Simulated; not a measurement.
**A plane-wave run on BaTiS3**

input.yaml

```yaml
crystal:
  lattice:
    - [6.756796, 0.0, 0.0]
    - [-3.378398, 5.851559, 0.0]
    - [0.0, 0.0, 5.798683]
  atoms:
    - { symbol: Ti, position: [0.0, 0.0, 0.0] }
    - { symbol: Ti, position: [0.0, 0.0, 0.5] }
    - { symbol: S, position: [0.1655, 0.331, 0.25] }
    - { symbol: S, position: [0.8345, 0.1655, 0.75] }
    - { symbol: S, position: [0.669, 0.8345, 0.25] }
    - { symbol: S, position: [0.8345, 0.669, 0.75] }
    - { symbol: S, position: [0.1655, 0.8345, 0.25] }
    - { symbol: S, position: [0.331, 0.1655, 0.75] }
    - { symbol: Ba, position: [0.3333, 0.6667, 0.75] }
    - { symbol: Ba, position: [0.6666, 0.3333, 0.25] }
  symmetry: { tolerance: 0.0003 }
kpoints:
  mp_grid: { grid: [6, 6, 6], shift: [0, 0, 0] }
  band_path:
    path:
      - [0.0, 0.0, 0.0]
      - [0.49999994, 9.0e-08, 0.0]
      - [0.33333329, 0.33333346, 0.0]
      - [0.0, 0.0, 0.0]
      - [0.0, 0.0, 0.5]
      - [0.49999994, 9.0e-08, 0.5]
      - [0.33333329, 0.33333346, 0.5]
      - [0.0, 0.0, 0.5]
      - [0.49999994, 9.0e-08, 0.5]
      - [0.49999994, 9.0e-08, 0.0]
      - [0.33333329, 0.33333346, 0.5]
    npoints: 6
magnetization:
  spin_polarized: false
scf:
  occupations: { method: fermi_dirac }
  lower_state_search: "off"
  max_iter: 200
hamiltonian:
  pseudopotentials: { kind: paw }
  xc: pbe
basis:
  ecutwfc: 420
  fft_grid_basis: typed
output:
  forces: true
  stress: true
  eigenvalues: true
  bader: true
  populations: true
  elf: true
  write_potential: true
  volumetric_format: npy
  dos:
    e_range: [-12, 8]
    de: 0.05
    projected: { site_lists: { Ba: [Ba], S: [S], Ti: [Ti] } }
checkpoint:
  read: saved_state
```

The run starts from an earlier solution of this cell. 

Output (shortened):

```
SCF iter   1: F=—  Δρ=8.40e-4  dr2=1.92e-3
SCF iter   2: F=—  Δρ=4.65e-4  dr2=6.90e-4
SCF iter   3: F=—  Δρ=5.94e-5  dr2=1.15e-5
SCF iter   4: F=—  Δρ=1.50e-5  dr2=1.37e-6
SCF iter   5: F=-22327.6355 eV  Δρ=4.86e-6  dr2=7.33e-8
SCF iter   6: F=-22327.6355 eV  Δρ=1.26e-6  dr2=4.87e-9
Free energy (F): -22327.6355 eV
Harris-Foulkes:  -22327.6355 eV  (|F-HF|=1.78e-9)
Internal energy: -22327.5637 eV  (E = F + TS)
E sigma→0 (E₀):  -22327.5996 eV
Entropy (-TS):   -0.0718 eV (-7.179 meV/atom)
Fermi energy:    8.0491 eV
--- Per-component energies (eV) ---
  E_band       = -476.4240
  E_kinetic    = 1526.3415
  E_local      = -4150.5917  (includes V_loc(G=0)·N_el)
  E_nonlocal   = 295.0607
  E_hartree    = 1669.4248
  E_xc         = -1119.8336
  E_vxc        = -1047.7096  (∫ρ·V_xc dr)
  E_paw        = -16145.7120  (= ΣΔE_a)
  E_vpaw       = -438.3740  (= ΣTr[D̂ρ^β])
  E_aug_tail   = 0.0003  (compensation charges beyond the density's cutoff)
  E_ewald      = -4402.2537
  E_smearing   = -0.0718  (= −TS)
--- Forces (eV/Å), atoms counted from 1 ---
  atom   1  Ti     0.0000     0.0000     0.0000
  atom   2  Ti     0.0000     0.0000     0.0000
  atom   3  S      0.0000     0.2091     0.0000
  atom   4  S     -0.1810     0.1045     0.0000
  atom   5  S     -0.1810    -0.1045     0.0000
  atom   6  S      0.0000    -0.2091     0.0000
  atom   7  S      0.1810    -0.1045     0.0000
  atom   8  S      0.1810     0.1045     0.0000
  atom   9  Ba     0.0000     0.0000     0.0000
  atom  10  Ba     0.0000     0.0000     0.0000
--- Stress (GPa, compression-positive) ---
        1.2074       0.0000       0.0000
        0.0000       1.2074       0.0000
        0.0000       0.0000       1.1770
  P = ⅓ Tr σ = 1.1973 GPa (11.973 kbar)
--- Löwdin populations: 10 sites ---
  site symbol       q [e]
     0     Ti     11.2712
     1     Ti     11.2712
     2      S      6.6694
     3      S      6.6694
     4      S      6.6694
     5      S      6.6694
     6      S      6.6694
     7      S      6.6694
     8     Ba      8.3357
     9     Ba      8.3357
  spilling = 0.0096 (of n_electrons = 80.0000)
--- Bader charges: 10 sites ---
  site symbol  charge [e]  shift [e]
     0     Ti      1.7246     0.0009
     1     Ti      1.7247     0.0009
     2      S     -1.0815     0.0003
     3      S     -1.0815     0.0003
     4      S     -1.0815     0.0003
     5      S     -1.0815     0.0003
     6      S     -1.0816     0.0003
     7      S     -1.0815     0.0003
     8     Ba      1.5200     0.0000
     9     Ba      1.5200     0.0000
```

Origin: a database entry at a rescaled volume.

The run behind this (10 atoms in its input) took 2.4 min of wall time on one thread (processor not recorded). The program was a development build.
